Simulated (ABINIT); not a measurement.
# MnGaGe (P4/nmm) in ABINIT: single point with PBE

Aim: the single point of MnGaGe with PBE.

Program: ABINIT 10.8.3 (patched build). These are calculated values, not measurements. Logs are shortened: lines on timing, memory, paths and dates and some standing lists are left out, and cuts for length are marked. The log counts tension as positive stress, the text compression.

### Step 1. The structure

The structure is tetragonal, space group P4/nmm (No. 129). The conventional cell has a = 3.946 Å, b = 3.946 Å, c = 5.911 Å, α = 90.00°, β = 90.00°, γ = 90.00°. Around Ge (site symmetry 4mm) lie 5 Ga at 2.50 to 2.79 Å and 4 Mn at 2.58 Å. Around Ga (site symmetry 4mm) lie 5 Ge at 2.50 to 2.79 Å and 4 Mn at 2.64 Å. Around Mn (site symmetry -4m2) lie 4 Ge at 2.58 Å and 4 Ga at 2.64 Å and 4 Mn at 2.79 Å.

The cell is a database's computed one.

### Step 2. Single point, PBE, collinear spin, ferromagnetic start

run.abi

```
# Pseudopotentials
pp_dirpath "./"
pseudos "Ge.GGA_PBE-JTH.xml, Ga.GGA_PBE-JTH.xml, Mn.GGA_PBE-JTH.xml"

# Structure
acell 7.4567780295 7.4567780295 11.169948135
rprim
     1.0000000000     0.0000000000     0.0000000000
     0.0000000000     1.0000000000     0.0000000000
     0.0000000000     0.0000000000     1.0000000000
ntypat 3
znucl 32 31 25
natom 6
typat 1 1 2 2 3 3
xcart
     3.7283890148     0.0000000000     8.0317847163
     0.0000000000     3.7283890148     3.1381634187
     3.7283890148     0.0000000000     3.3088402262
     0.0000000000     3.7283890148     7.8611079088
     3.7283890148     3.7283890148     0.0000000000
     0.0000000000     0.0000000000     0.0000000000

# Plane-wave basis
ecut 707.496042 eV
pawecutdg 48.0
pawxcdev 0

# k points
kptopt 1
ngkpt 7 7 5
nshiftk 1
shiftk 0.0 0.0 0.0

# Exchange and correlation
ixc 11

# Bands and occupations
nband 53
occopt 3
tsmear 0.00183747

# Spin
nsppol 2
spinat
     0.0000000000     0.0000000000     0.0000000000
     0.0000000000     0.0000000000     0.0000000000
     0.0000000000     0.0000000000     0.0000000000
     0.0000000000     0.0000000000     0.0000000000
     0.0000000000     0.0000000000     5.0000000000
     0.0000000000     0.0000000000     5.0000000000

# SCF cycle
nstep 100
tolvrs 1.0e-9

# Output
iomode 3
prtwf 0
prteig 0
prtebands 0
enunit 2
prtden 1
prtvha 1
prtvclmb 1
prtpot 1
```

Potentials or basis: JTH PAW PBE v2.0.

On the command line:

```sh
$ mpirun --bind-to none -np 4 abinit run.abi > log 2>&1
```

run.abo:

```text
.Version 10.8.3 of ABINIT
 Symmetries : space group P4/n m m (#129); Bravais tP (primitive tetrag.)
================================================================================
 Values of the parameters that define the memory need of the present run
     intxc =       0    ionmov =       0      iscf =      17    lmnmax =      18
     lnmax =       6     mgfft =      54  mpssoang =       3    mqgrid =    3484
     natom =       6  nloc_mem =       2    nspden =       2   nspinor =       1
    nsppol =       2      nsym =      16    n1xccc =       1    ntypat =       3
    occopt =       3   xclevel =       2
       mpw =        3957          nfft =       69984          nkpt =          30
Pmy_natom=         2
 PAW method is used; the additional fine FFT grid is defined by:
   mgfftf=        72    nfftf =    165888
================================================================================
================================================================================

--------------------------------------------------------------------------------
------------- Echo of variables that govern the present computation ------------
--------------------------------------------------------------------------------
 -outvars: echo values of preprocessed input variables --------
            acell      7.4567780295E+00  7.4567780295E+00  1.1169948135E+01 Bohr
              amu      7.26100000E+01  6.97230000E+01  5.49380500E+01
             ecut      2.60000000E+01 Hartree
           enunit           2
              ixc          11
         kptrlatt        7    0    0      0    7    0      0    0    5
          kptrlen      5.21974462E+01
            natom           6
            nband          53
            ngfft          36      36      54
          ngfftdg          48      48      72
             nkpt          30
           nspden           2
           nsppol           2
            nstep         100
             nsym          16
           ntypat           3
           occopt           3
        pawecutdg      4.80000000E+01 Hartree
         pawxcdev           0
        prtebands           0
           prteig           0
           prtpot           1
         prtvclmb           1
           prtvha           1
            prtwf           0
          spgroup         129
           spinat      0.0000000000E+00  0.0000000000E+00  0.0000000000E+00
                       0.0000000000E+00  0.0000000000E+00  0.0000000000E+00
                       0.0000000000E+00  0.0000000000E+00  0.0000000000E+00
                       0.0000000000E+00  0.0000000000E+00  0.0000000000E+00
                       0.0000000000E+00  0.0000000000E+00  5.0000000000E+00
                       0.0000000000E+00  0.0000000000E+00  5.0000000000E+00
           tolvrs      1.00000000E-09
           tsmear      1.83747000E-03 Hartree
            typat      1  1  2  2  3  3
           useylm           1
           xangst      1.9729784987E+00  1.3229637650E-11  4.2502374319E+00
                       1.3229637650E-11  1.9729784987E+00  1.6606445641E+00
                       1.9729784987E+00  1.3229637650E-11  1.7509628410E+00
                       1.3229637650E-11  1.9729784987E+00  4.1599191550E+00
                       1.9729784987E+00  1.9729784987E+00  0.0000000000E+00
                       1.3229637650E-11  1.3229637650E-11  0.0000000000E+00
            xcart      3.7283890148E+00  2.5000391904E-11  8.0317847163E+00
                       2.5000391904E-11  3.7283890148E+00  3.1381634187E+00
                       3.7283890148E+00  2.5000391904E-11  3.3088402262E+00
                       2.5000391904E-11  3.7283890148E+00  7.8611079088E+00
                       3.7283890148E+00  3.7283890148E+00  0.0000000000E+00
                       2.5000391904E-11  2.5000391904E-11  0.0000000000E+00
             xred      5.0000000000E-01  3.3527070009E-12  7.1905300000E-01
                       3.3527070009E-12  5.0000000000E-01  2.8094700000E-01
                       5.0000000000E-01  3.3527070009E-12  2.9622700000E-01
                       3.3527070009E-12  5.0000000000E-01  7.0377300000E-01
                       5.0000000000E-01  5.0000000000E-01  0.0000000000E+00
                       3.3527070009E-12  3.3527070009E-12  0.0000000000E+00
            znucl       32.00000   31.00000   25.00000

================================================================================

 chkinp: Checking input parameters for consistency.

================================================================================
== DATASET  1 ==================================================================

--- !DatasetInfo
iteration_state: {dtset: 1, }
dimensions: {natom: 6, nkpt: 30, mband: 53, nsppol: 2, nspinor: 1, nspden: 2, mpw: 3957, }
cutoff_energies: {ecut:  26.0, pawecutdg:  48.0, }
[... 183 lines left out ...]
    2      0.00000000000000     0.00000000000000    -0.14423420338743
    3     -0.00000000000000    -0.00000000000000    -0.12009839225957
    4     -0.00000000000000    -0.00000000000000     0.12009839225957
    5      0.00000000000000     0.00000000000000    -0.00000000000000
    6      0.00000000000000     0.00000000000000    -0.00000000000000
 frms,max,avg= 6.2562972E-02 1.4423420E-01   0.000E+00  0.000E+00  0.000E+00 e/A
 length scales=  7.456778029500  7.456778029500 11.169948135000 bohr
              =  3.945956997297  3.945956997297  5.910881996000 angstroms
 Fermi (or HOMO) energy (hartree) =   0.32706   Average Vxc (hartree)=  -0.40733
 Magnetization (Bohr magneton)=  4.19790986E+00
 Total spin up =  4.40989549E+01   Total spin down =  3.99010451E+01
 Eigenvalues (hartree) for nkpt=  30  k points, SPIN UP:
 kpt#   1, nband= 53, wtk=  0.00408, kpt=  0.0000  0.0000  0.0000 (reduced coord)
  -2.62707   -2.62621   -1.48128   -1.48128   -1.47799   -1.47724   -1.47724   -1.47703
  -0.58235   -0.58216   -0.58208   -0.58192   -0.58076   -0.58076   -0.58051   -0.58051
  -0.58042   -0.58025   -0.23055   -0.22981   -0.22888   -0.22865   -0.22791   -0.22781
  -0.22781   -0.22698   -0.22685   -0.22685   -0.13072   -0.01390    0.08398    0.11331
   0.18817    0.18817    0.21955    0.22357    0.22357    0.22926    0.25485    0.26434
   0.26927    0.26927    0.28572    0.30084    0.33123    0.41672    0.41672    0.45571
   0.45946    0.49964    0.49964    0.50547    0.51339
      occupation numbers for kpt#   1
   1.00000    1.00000    1.00000    1.00000    1.00000    1.00000    1.00000    1.00000
   1.00000    1.00000    1.00000    1.00000    1.00000    1.00000    1.00000    1.00000
   1.00000    1.00000    1.00000    1.00000    1.00000    1.00000    1.00000    1.00000
   1.00000    1.00000    1.00000    1.00000    1.00000    1.00000    1.00000    1.00000
   1.00000    1.00000    1.00000    1.00000    1.00000    1.00000    1.00000    1.00000
   1.00000    1.00000    1.00000    1.00000    0.09326    0.00000    0.00000    0.00000
   0.00000    0.00000    0.00000    0.00000    0.00000
 prteigrs : prtvol=0 or 1, do not print more k-points.

 Eigenvalues (hartree) for nkpt=  30  k points, SPIN DOWN:
 kpt#   1, nband= 53, wtk=  0.00408, kpt=  0.0000  0.0000  0.0000 (reduced coord)
  -2.53979   -2.53886   -1.39628   -1.39628   -1.39243   -1.39177   -1.39177   -1.39134
  -0.58272   -0.58271   -0.58256   -0.58252   -0.58117   -0.58117   -0.58102   -0.58093
  -0.58093   -0.58084   -0.23115   -0.22980   -0.22914   -0.22889   -0.22840   -0.22798
  -0.22798   -0.22752   -0.22700   -0.22700   -0.13082   -0.01561    0.09101    0.13557
   0.22349    0.22349    0.22735    0.22735    0.24942    0.26082    0.29737    0.30865
   0.31602    0.34722    0.34722    0.38672    0.38807    0.45345    0.45345    0.48509
   0.49003    0.50774    0.50774    0.51413    0.53275
      occupation numbers for kpt#   1
   1.00000    1.00000    1.00000    1.00000    1.00000    1.00000    1.00000    1.00000
   1.00000    1.00000    1.00000    1.00000    1.00000    1.00000    1.00000    1.00000
   1.00000    1.00000    1.00000    1.00000    1.00000    1.00000    1.00000    1.00000
   1.00000    1.00000    1.00000    1.00000    1.00000    1.00000    1.00000    1.00000
   1.00000    1.00000    1.00000    1.00000    1.00000    1.00000    1.00000    0.99996
   0.99754    0.00002    0.00002    0.00000    0.00000    0.00000    0.00000    0.00000
   0.00000    0.00000    0.00000    0.00000    0.00000
 prteigrs : prtvol=0 or 1, do not print more k-points.

 Fermi (or HOMO) energy (eV) =   8.89963   Average Vxc (eV)= -11.08408
 Eigenvalues (   eV  ) for nkpt=  30  k points, SPIN UP:
 kpt#   1, nband= 53, wtk=  0.00408, kpt=  0.0000  0.0000  0.0000 (reduced coord)
 -71.48618  -71.46291  -40.30778  -40.30778  -40.21814  -40.19786  -40.19786  -40.19197
 -15.84664  -15.84143  -15.83914  -15.83477  -15.80332  -15.80332  -15.79656  -15.79656
 -15.79417  -15.78932   -6.27360   -6.25358   -6.22821   -6.22199   -6.20175   -6.19909
  -6.19909   -6.17645   -6.17299   -6.17299   -3.55716   -0.37832    2.28523    3.08321
   5.12047    5.12047    5.97422    6.08376    6.08376    6.23854    6.93489    7.19307
   7.32722    7.32722    7.77493    8.18616    9.01335   11.33956   11.33956   12.40044
  12.50262   13.59594   13.59594   13.75445   13.96992
 prteigrs : prtvol=0 or 1, do not print more k-points.

 Eigenvalues (   eV  ) for nkpt=  30  k points, SPIN DOWN:
 kpt#   1, nband= 53, wtk=  0.00408, kpt=  0.0000  0.0000  0.0000 (reduced coord)
 -69.11134  -69.08595  -37.99482  -37.99482  -37.89000  -37.87192  -37.87192  -37.86029
 -15.85659  -15.85646  -15.85220  -15.85118  -15.81454  -15.81454  -15.81045  -15.80778
 -15.80778  -15.80556   -6.28989   -6.25324   -6.23533   -6.22844   -6.21520   -6.20356
  -6.20356   -6.19125   -6.17698   -6.17698   -3.55990   -0.42488    2.47651    3.68894
   6.08138    6.08138    6.18661    6.18661    6.78717    7.09737    8.09177    8.39872
   8.59930    9.44832    9.44832   10.52324   10.55999   12.33895   12.33895   13.20000
  13.33439   13.81638   13.81638   13.99011   14.49685
 prteigrs : prtvol=0 or 1, do not print more k-points.

--- !EnergyTerms
iteration_state     : {dtset: 1, }
comment             : Components of total free energy in Hartree
kinetic             :  4.86083525656786E+01
hartree             :  1.28735075227484E+02
xc                  : -1.54475025986874E+01
Ewald energy        : -3.48311227853800E+02
psp_core            :  1.99413587530080E+01
local_psp           : -3.70843207336804E+02
PAW spherical_terms : -2.16599605834502E+01
internal            : -5.58977111826571E+02
'-kT*entropy'       : -9.33251821898165E-04
total_energy        : -5.58978045078393E+02
total_energy_eV     : -1.52105674876515E+04
...

--- !EnergyTermsDC
iteration_state     : {dtset: 1, }
comment             : '"Double-counting" decomposition of free energy'
band_energy         : -3.88327255995116E+01
Ewald energy        : -3.48311227853800E+02
psp_core            :  1.99413587530080E+01
xc_dc               : -1.24374083560227E+02
PAW spherical_terms : -6.74004310888442E+01
internal            : -5.58977109349375E+02
'-kT*entropy'       : -9.33251821898165E-04
total_energy_dc     : -5.58978042601197E+02
total_energy_dc_eV  : -1.52105674202436E+04
...

--- !EnergyTermsWithPAWCore
iteration_state     : {dtset: 1, }
comment             : 'Components of total free energy, including PAW core contributions'
Total energy        : -1.04033867052464E+04
Total energy DC     : -1.04033867027692E+04
Total energy (eV)   : -2.83090573902765E+05
Total energy DC (eV): -2.83090573835357E+05
...

 Cartesian components of stress tensor (hartree/bohr^3)
  sigma(1 1)=  1.50373905E-05  sigma(3 2)=  0.00000000E+00
  sigma(2 2)=  1.50373905E-05  sigma(3 1)=  0.00000000E+00
  sigma(3 3)=  1.71409734E-05  sigma(2 1)=  0.00000000E+00

-Cartesian components of stress tensor (GPa)         [Pressure= -4.6305E-01 GPa]
- sigma(1 1)=  4.42415304E-01  sigma(3 2)=  0.00000000E+00
- sigma(2 2)=  4.42415304E-01  sigma(3 1)=  0.00000000E+00
- sigma(3 3)=  5.04304850E-01  sigma(2 1)=  0.00000000E+00

== END DATASET(S) ==============================================================
================================================================================

 -outvars: echo values of variables after computation  --------
            acell      7.4567780295E+00  7.4567780295E+00  1.1169948135E+01 Bohr
           etotal     -5.5897804260E+02
            fcart      1.4105482772E-31  1.8072649802E-31  2.8049086777E-03
                       1.4105482772E-31  1.8072649802E-31 -2.8049086777E-03
                      -2.8210965544E-31 -2.4243798514E-31 -2.3355418806E-03
                      -7.0527413860E-31 -6.9205024850E-31  2.3355418806E-03
                       5.6421931088E-31  1.8072649802E-31 -7.2280144832E-20
                       1.4105482772E-31  3.9230873960E-31 -7.2280144832E-20
           strten      1.5037390533E-05  1.5037390533E-05  1.7140973445E-05
                       0.0000000000E+00  0.0000000000E+00  0.0000000000E+00
           xangst      1.9729784987E+00  1.3229637650E-11  4.2502374319E+00
                       1.3229637650E-11  1.9729784987E+00  1.6606445641E+00
                       1.9729784987E+00  1.3229637650E-11  1.7509628410E+00
                       1.3229637650E-11  1.9729784987E+00  4.1599191550E+00
                       1.9729784987E+00  1.9729784987E+00  0.0000000000E+00
                       1.3229637650E-11  1.3229637650E-11  0.0000000000E+00
             xred      5.0000000000E-01  3.3527070009E-12  7.1905300000E-01
                       3.3527070009E-12  5.0000000000E-01  2.8094700000E-01
                       5.0000000000E-01  3.3527070009E-12  2.9622700000E-01
                       3.3527070009E-12  5.0000000000E-01  7.0377300000E-01
                       5.0000000000E-01  5.0000000000E-01  0.0000000000E+00
                       3.3527070009E-12  3.3527070009E-12  0.0000000000E+00
 Calculation completed.
```

Run time: 4.7 min. Hardware: 4 MPI ranks of Arm Neoverse V2, shared host; peak memory 1 GiB.

What came out:

* Free energy: -15210.5674 eV
* Pressure: -0.5 GPa
* Largest force: 0.144 eV/Å
* Band gap on the k mesh: none (metal or under the smearing width)
* Net moment: 4.20 μB per cell
* Site moments: Ge -0.07; Ga -0.03; Mn +2.14 μB
* Valence electrons inside the program's atomic spheres: Ge 12.37; Ga 11.06; Mn 13.25

Forces in eV/Å, atoms in the order of the input:
```
Ge   0.000  0.000  0.144
Ge   0.000  0.000 -0.144
Ga   0.000  0.000 -0.120
Ga   0.000  0.000  0.120
Mn   0.000  0.000  0.000
Mn   0.000  0.000  0.000
```

Levels at points of the mesh, in eV from the Fermi level:
Spin up:
| k point | band 42 | band 43 | band 44 | band 45 | band 46 | band 47 |
| --- | --- | --- | --- | --- | --- | --- |
| (0.00, 0.00, 0.00) | -1.57 | -1.12 | -0.71 | 0.11 | 2.44 | 2.44 |
Spin down:
| k point | band 36 | band 37 | band 38 | band 39 | band 40 | band 41 | band 42 | band 43 | band 44 | band 45 |
| --- | --- | --- | --- | --- | --- | --- | --- | --- | --- | --- |
| (0.00, 0.00, 0.00) | -2.71 | -2.11 | -1.80 | -0.81 | -0.50 | -0.30 | 0.55 | 0.55 | 1.62 | 1.66 |
